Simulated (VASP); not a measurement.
## ZrO under changes of volume

One of the cells (12.573 Å³/atom); the others are scaled copies at fixed shape and fractional positions:

```
Zr O
1.0
     0.00000    2.32530    2.32530
     2.32530    0.00000    2.32530
     2.32530    2.32530    0.00000
Zr O
1 1
Direct
  0.00000 0.00000 0.00000
  0.50000 0.50000 0.50000
```

```yaml
Program: VASP 6.6.1
Functional: PBE
Potentials_or_basis: VASP PAW PBE potentials, release 64 (Zr_sv, O)
Cutoff: 520 eV
k_mesh: 10 × 10 × 10
Occupations: fermi-dirac, width 0.05 eV
Spin: no spin polarisation
```

```csv
volume (Å³/atom),energy over the lowest point (meV/atom),pressure (GPa)
11.587,?,?
11.833,5.72,5.6
12.080,0.00,1.4
12.573,7.58,-6.4
12.819,19.75,-9.5
13.066,36.43,-12.2
```

Q: What does the run at 11.587 Å³/atom give?

A: Energy over the lowest point 17.98 meV/atom; pressure 10.2 GPa.

Worked out: A Birch-Murnaghan fit of order 3 (a polynomial in V^(-2/3)) to the other rows has its minimum at 12.17 Å³/atom with B0 = V·E''(V) = 204 GPa and B' = 4.7. It gives 18.90 meV/atom at 11.587 Å³/atom, against the run's 17.98, and -dE/dV = 11.2 GPa, against 10.2.

Energies are extrapolated to zero smearing.

Cost: 6 timed runs behind this (PBE equation of state; inputs of 2 atoms) took 12 to 32 s of wall time each (median 14 s), on one MPI rank of Intel Xeon Platinum 8488C (Sapphire Rapids). Launch command: `mpirun -np 1 vasp_std > vasp.out`. The hosts were shared with other jobs, which can slow a run.
